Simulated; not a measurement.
**LiH: the effect of functional**

Crystal: LiH.

```
Li H
1.0
     0.00000    2.06355    2.06355
     2.06355    0.00000    2.06355
     2.06355    2.06355    0.00000
Li H
1 1
Direct
  0.00000 0.00000 0.00000
  0.50000 0.50000 0.50000
```

The cell isn't the ideal one: volume scaled by 1.04.

Alike in all runs:

- Program: an electronic-structure code
- Task: single point
- Potentials or basis: all-electron LAPW, scalar-relativistic
- Basis error allowed: 0.001 eV/atom
- k mesh: 11 × 11 × 11
- Occupations: fermi-dirac, width 0.05 eV
- Spin: no spin polarisation

| functional | cutoff | gap on the mesh (eV) | pressure (GPa) |
| --- | --- | --- | --- |
| LDA | 170 eV (chosen from the basis error) | 2.87 | -5.0 |
| PBEsol | 170 eV (chosen from the basis error) | 3.00 | -3.4 |
| r2SCAN | 171 eV (chosen from the basis error) | ? | ? |

What does the run with functional r2SCAN give?

gap on the mesh 3.86 eV; pressure -2.8 GPa.

Caveats: an odd mesh through Γ misses points on the zone boundary, where band edges often lie.

Runs at the PBE level aren't shown here.

Wall time of the runs with 2 atoms in the input: LDA single point, 1.6 s; PBEsol single point, 1.6 s; r2SCAN single point, 2.3 s. They ran on one thread of Arm Neoverse V1. Each time covers all that its run computed. The hosts were shared, so the times are rough. The program was a development build.
